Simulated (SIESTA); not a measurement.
The system is HgTe (Coloradoite).

```
Hg Te
1.0
     0.00000    3.21450    3.21450
     3.21450    0.00000    3.21450
     3.21450    3.21450    0.00000
Hg Te
1 1
Cartesian
  0.0000 0.0000 0.0000
  4.8217 4.8217 4.8217
```

- Program: SIESTA 5.4.2
- Task: relaxation of cell and atoms
- Functional: BLYP
- Potentials or basis: PseudoDojo 0.4 standard (PBE files)
- Basis: DZP (energy shift 0.002 Ry)
- Grid cutoff: 800 Ry
- Energy shift: 0.002 Ry
- k mesh: 7 × 7 × 7
- Occupations: fermi-dirac, width 0.05 eV
- Spin: no spin polarisation

At the start: pressure 9.1 GPa; volume 33.22 Å³/atom.

**Question.** How do energy, volume and symmetry change on relaxing?

**Answer.** Over 5 steps the energy falls by 168.6 meV/atom and the volume is 40.27 Å³/atom (+21.3 %); space group F-43m (No. 216, to 0.05 Å).

The path:
```
step  energy change (eV)  largest force (eV/Å)  pressure (GPa)  volume (Å³)
   1              0.0000                0.0000            9.14        66.43
   2             -0.1339                0.0000            6.50        69.18
   3             -0.3265                0.0000            1.28        77.68
   4             -0.3371                0.0000            0.11        80.29
   5             -0.3372                0.0000            0.02        80.55
```

Final structure:
```cif
data_structure
_symmetry_space_group_name_H-M 'P 1'
_symmetry_Int_Tables_number 1
_cell_length_a 4.8476
_cell_length_b 4.8476
_cell_length_c 4.8476
_cell_angle_alpha 60.000
_cell_angle_beta 60.000
_cell_angle_gamma 60.000
_cell_volume 80.55
loop_
_atom_site_label
_atom_site_type_symbol
_atom_site_fract_x
_atom_site_fract_y
_atom_site_fract_z
_atom_site_occupancy
Hg1 Hg 0.00000 0.00000 0.00000 1
Te1 Te 0.75000 0.75000 0.75000 1
```

Caveat: semicore shells carry a single zeta, which can move pressures by several GPa and volumes by a few percent; the volume moved by over 15 %; the potentials were made for another functional, which shifts forces and pressure; the volume moved by +21 % from the deposited cell, more than functionals usually miss; the basis of atomic orbitals isn't converged, which shifts pressures, moduli and gaps.

Cost: the BLYP cell relaxation behind this (2 atoms in its input) needed 1.7 min of wall time on one thread of AMD EPYC 9R14 (Zen 4). The host was shared with other jobs, which can slow a run.
